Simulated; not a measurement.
## Optical constants of Ti3AlN

Theory: DFT PBE, scalar-relativistic, plane waves, PAW. Cutoff 420 eV, 10×10×10 k-points (Γ-centred), Fermi-Dirac smearing of 0.15 eV. No spin polarisation.

Equilibrium structure at this level:
```yaml
crystal:
  lattice:
    - [4.13089, 0.00000, 0.00000]
    - [0.00000, 4.13089, 0.00000]
    - [0.00000, 0.00000, 4.13089]
  atoms:
    - { symbol: Ti, position: [0.50000, 0.00000, 0.50000] }
    - { symbol: Ti, position: [0.50000, 0.50000, 0.00000] }
    - { symbol: Ti, position: [0.00000, 0.50000, 0.50000] }
    - { symbol: Al, position: [0.00000, 0.00000, 0.00000] }
    - { symbol: N, position: [0.50000, 0.50000, 0.50000] }
```

In a metal these results depend on the k mesh and the smearing. A semilocal functional can close a gap that the real compound has.

Independent-particle response (no local fields, no excitons) on a 14×14×14 mesh, broadened by 0.1 eV; the Drude term is undamped and its weight carries the smearing above, which sets much of it in a semimetal. The run couldn't bound its error over part or most of this range, so small peaks and near ties are unsure. Light polarised along z. ε₁ lacks the small share of bands above those solved.

(1) Tabulate ε₁ and ε₂ against photon energy.

(2) Where is the highest local maximum of ε₂ between 0.3 and 10 eV?

Results:

(1)
```tsv
E (eV)	ε₁	ε₂
0.1	-677.70	94.46
0.6	-5.48	33.06
1.1	8.39	21.12
1.6	12.24	18.58
2.1	6.27	27.57
2.6	-2.20	18.08
3.1	-0.66	14.64
3.6	-6.57	13.10
4.1	-0.85	8.39
4.6	0.73	6.84
5.1	2.58	9.56
5.6	-3.20	13.17
6.1	-6.33	7.78
6.6	-4.34	5.55
7.1	-2.90	3.33
7.6	-2.34	3.73
8.1	-1.86	3.69
8.6	-1.66	2.93
9.1	-0.84	3.54
9.6	-3.31	3.33
```

(2) At 2.0 eV, where ε₂ = 28.2.

Cost: 1 run of about 1.9 core-minutes, on Intel Xeon Platinum 8488C (Sapphire Rapids) (shared hosts).